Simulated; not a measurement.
## Size effect of resistivity from band structure

Plane-wave DFT, PBEsol, scalar-relativistic PAW potentials, cutoff 420 eV, no spin-orbit coupling; no spin polarisation. Relaxed crystals; Boltzmann transport at 300 K with one relaxation time τ for all states, on bands interpolated from the mesh shown (Fermi–Dirac smearing 0.15 eV in the self-consistent run).

```tsv
metal	k mesh	σ/τ xx, yy, zz (10²⁰ Ω⁻¹ m⁻¹ s⁻¹)	N(E_F) (states eV⁻¹ nm⁻³, both spins)
Zr₃O (P6_322)	6×6×8	0.78, 0.78, 2.27	50.7
TaRu (P4/mmm)	14×14×12	9.74, 9.74, 10.86	62.1
SnAu (P6_3/mmc)	12×12×8	11.74, 11.74, 9.61	14.8
TiC (Fm-3m)	16×16×16	2.67, 2.67, 2.67	14.6
Ti (P6_3/mmc)	18×18×10	3.12, 3.12, 3.25	53.8
Cu (Fm-3m)	20×20×20	16.84, 16.84, 16.84	26.4
```

Get the Fermi velocity and ρλ of each, along its best-conducting axis, without knowing τ.

The trace of σ/τ is e²N(E_F)⟨v²⟩, which gives the root mean square velocity. With ρ = 1/((σ/τ)τ) and λ = vτ the time drops out: ρλ = v/(σ/τ).
| metal | v (10⁵ m/s) | ρλ (10⁻¹⁶ Ω m²) |
| --- | --- | --- |
| TaRu (P4/mmm) | 5.52 | 5.1 |
| Cu (Fm-3m) | 10.93 | 6.5 |
| Zr₃O (P6_322) | 2.17 | 9.6 |
| SnAu (P6_3/mmc) | 11.80 | 10.1 |
| Ti (P6_3/mmc) | 3.32 | 10.2 |
| TiC (Fm-3m) | 5.85 | 21.9 |

ρλ measures the inverse of the Fermi surface's area in k space (1/(ρλ) = e²S_F/(12π³ħ) for an isotropic metal), not the velocity: slow d electrons on a large surface can match fast s electrons. Copper's value in the literature is about 6.7×10⁻¹⁶ Ω m².

How much resistivity do surfaces and grain boundaries add in a square wire 15 nm wide, with diffuse surfaces, grains as wide as the wire and a reflection coefficient of 0.3?

In the common approximations to Fuchs–Sondheimer and Mayadas–Shatzkes, Δρ = ρλ [3(1 − p)/(4d) + 3R/(2D(1 − R))], with specularity p = 0, R = 0.3, and width d and grain size D both 15 nm, so Δρ = ρλ × 0.93×10⁸ m⁻¹: TaRu (P4/mmm) 4.7 μΩ cm, Cu (Fm-3m) 6.0 μΩ cm, Zr₃O (P6_322) 8.9 μΩ cm, SnAu (P6_3/mmc) 9.3 μΩ cm, Ti (P6_3/mmc) 9.5 μΩ cm, TiC (Fm-3m) 20.4 μΩ cm. The rise is smallest in TaRu (P4/mmm). The wire's resistivity is this plus the bulk value, which needs phonon and disorder scattering and wasn't computed, so a small ρλ is needed but not enough: a wire metal must also be stable, stay ordered and resist electromigration and oxidation. One τ for all states gives, as a rule, a lower ρλ than one λ would, by some tens of per cent where velocities vary over the Fermi surface, which flatters d metals against copper, and the values hang on the mesh; the best axis of an anisotropic metal needs oriented grains, and the mean velocity understates λ along it.

Spin-orbit coupling, left out, matters for the members with heavy elements.

Cost: about 79 core-minutes for the runs cited, on Arm Neoverse V2, Intel Xeon Platinum 8259CL (Skylake/Cascade Lake), AMD EPYC 9R45 (Zen 5) and other processors (shared hosts).